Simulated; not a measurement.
## How SiO₂ stores the work of compression

Computed with DFT r2SCAN, scalar-relativistic, plane waves, PAW. (500 eV cutoff, 6×6×6 k-mesh, Gaussian smearing of 0.02 eV, no spin polarisation)

Reference structure (relaxed):

```
Si O
1.0
     3.97848    2.29698    2.61617
    -3.97848    2.29698    2.61617
     0.00000   -4.59395    2.61617
Si O
3 6
Cartesian
  1.7134 0.0000 3.9243
  -0.8567 1.4838 3.9243
  -0.8567 -1.4838 3.9243
  -1.5152 0.0000 3.9243
  0.7576 -1.3122 3.9243
  0.7576 1.3122 3.9243
  -1.3287 -2.2926 2.6162
  2.6498 -0.0043 2.6162
  -1.3212 2.2970 2.6162
```

Cell and atoms were relaxed at each target pressure within the start's symmetry (R32), at zero temperature; other phases can be more stable under pressure. H = E + PV with P the target; E is the free energy at the smearing used, whose derivative the pressure is, per atom and counted from zero pressure.

```
P (GPa) V (Å³/atom) E − E0 (meV) H − H0 (meV)
      0       15.939           0.0           0.0
      2       15.392           3.4         195.5
      5       14.642          19.6         476.6
     10       13.543          70.5         915.8
     20       11.885         222.5        1706.1
```

Task: Thermodynamics gives dH/dP = V along a relaxed path. Integrate V over P by the trapezoid rule and compare with the computed enthalpies.

Result: With 1 eV/Å³ = 160.22 GPa, each step adds the mean volume times ΔP / 160.22:
```json
{"P (GPa)": "2", "∫V dP (meV)": "195.5", "H − H0 (meV)": "195.5", "difference (meV)": "0.0"}
{"P (GPa)": "5", "∫V dP (meV)": "476.7", "H − H0 (meV)": "476.6", "difference (meV)": "0.1"}
{"P (GPa)": "10", "∫V dP (meV)": "916.5", "H − H0 (meV)": "915.8", "difference (meV)": "0.7"}
{"P (GPa)": "20", "∫V dP (meV)": "1710.1", "H − H0 (meV)": "1706.1", "difference (meV)": "3.9"}
```

V(P) curves upward, so the trapezoid rule runs high; integrating a smooth curve through the same points (P as a polynomial of degree 4 in ln V) puts that excess at about 4.4 meV at 20 GPa, against the 3.9 meV found.

Task: At 20 GPa, how much of the enthalpy change is stored energy and how much is the PV term?

Result: E rises by 223 meV/atom and PV is 20 × 11.885 / 160.22 = 1484 meV/atom, so PV makes 87 % of ΔH. So between rival structures at high pressure a small difference in volume can outweigh the difference in energy: 1 % of this volume is worth 14.8 meV/atom at this pressure.

Task: What bulk modulus do the lowest pressures give?

Result: From the pressures that the runs reached, -2.01 GPa (16.518 Å³) and 2.01 GPa (15.392 Å³), B = −ΔP/Δln V = 4.02 / 0.0706 = 57 GPa, a mean over that range.

Task: The gap is 6.265 eV at -2.01 GPa and 6.364 eV at 2.01 GPa. What pressure coefficient and volume deformation potential follow?

Result: dE_g/dP = 24.7 meV/GPa, and a_V = dE_g/d ln V = −B dE_g/dP = -1.41 eV. The band edges lie at other k points in the two runs, so this is a mean over different edges. Gaps are generalised Kohn–Sham gaps over the whole zone.

This form isn't the usual stable structure of the compound.

Cost: 12 of the runs behind this (inputs of 9 atoms) took 24 s to 2.2 min of wall time each (median 59 s), on 2 threads of various AMD EPYC and Arm Neoverse processors. Among them: r2SCAN cell relaxation, 24 s. Launch command: `dft run input.yaml --threads 2 --pin off --max-ram 5120MiB --backend cpu --events-out ev --progress --plain --runs-dir out`. The hosts were shared, so the times are rough. The program was a development build.
